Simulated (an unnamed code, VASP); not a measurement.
GaP: VASP beside the unnamed code

The input INCAR:

```
PREC = Accurate
ENCUT = 630
EDIFF = 1E-6
ISMEAR = -1
SIGMA = 0.05
LREAL = F
LASPH = T
NELM = 100
ALGO = Normal
ISIF = 3
LWAVE = F
LCHARG = F
GGA = PE
IBRION = 2
NSW = 60
EDIFFG = -0.01
```

Contents of KPOINTS:

```
regular mesh
0
Gamma
  8 8 4
```

POSCAR

```
GaP
1.0
    3.8417188846      0.0000000000      0.0000000000
   -1.9208594423      3.3270261483      0.0000000000
    0.0000000000      0.0000000000      6.3329327300
Ga P
2 2
Direct
    0.3333333333      0.6666666667      0.0000544900
    0.6666666667      0.3333333333      0.5000544900
    0.3333333333      0.6666666667      0.3739455100
    0.6666666667      0.3333333333      0.8739455100
```

Contents of input.yaml:

```yaml
crystal:
  lattice:
    - [3.8417188846, 0.0, 0.0]
    - [-1.9208594423, 3.3270261483, 0.0]
    - [0.0, 0.0, 6.33293273]
  atoms:
    - { symbol: Ga, position: [0.3333333333, 0.6666666667, 5.449e-05] }
    - { symbol: Ga, position: [0.6666666667, 0.3333333333, 0.50005449] }
    - { symbol: P, position: [0.3333333333, 0.6666666667, 0.37394551] }
    - { symbol: P, position: [0.6666666667, 0.3333333333, 0.87394551] }
hamiltonian:
  xc: pbe
  pseudopotentials: { kind: paw }
kpoints:
  mp_grid: { grid: [8, 8, 4] }
scf:
  occupations: { method: fermi_dirac, width: 0.05 }
output:
  forces: true
  stress: true
  write_density: true
  write_potential: true
  elf: true
  volumetric_format: npy
relax:
  f_tol: 0.01
  max_steps: 40
  cell: { stress_tol: 0.05 }
```

Measurements of this composition are mostly on another form, of space group No. 216.

Alike in both runs: task relaxation of cell and atoms; functional PBE; k mesh 8 × 8 × 4; occupations fermi-dirac, width 0.05 eV; no spin polarisation.

|  | VASP | unnamed code |
| --- | --- | --- |
| version | VASP 6.6.1 | unnamed code |
| potentials or method | VASP PAW PBE potentials, release 64 (Ga_d_GW, P_GW) | unnamed-code PAW |
| plane-wave cutoff (eV) | 630 | 420 |
| valence electrons in the cell | 36 | 36 |

VASP gave:

| Quantity | Value |
| --- | --- |
| gap on the k mesh at the Fermi level, each at its own relaxed structure (eV) | 1.30 |
| relaxed volume (Å³/atom) | 20.80 |
| relaxed cell length with the largest relative difference (Å) | 3.877 |
| energy change over the relaxation (meV/atom) | -4 |

Task: Which values does the unnamed code return?

Result: gap on the k mesh at the Fermi level, each at its own relaxed structure (eV): 1.29; relaxed volume (Å³/atom): 20.85; relaxed cell length with the largest relative difference (Å): 3.881; energy change over the relaxation (meV/atom): -5.

Caveats: the plane-wave basis is chosen anew once the cell has moved, so the energies of steps on either side of that aren't comparable (unnamed code). A k mesh can miss the band edges.

Cost of the runs:

- unnamed code: 27 s of wall time on 2 threads of an AMD EPYC (Zen 3), started by `dft run input.yaml --threads 2 --pin off --max-ram 5632MiB --backend cpu --events-out ev --progress --plain --runs-dir out`.

Each time is that of a single run on a shared host, so it is rough. The unnamed code's time covers its whole relaxation, of 4 steps. The unnamed code was a development build.
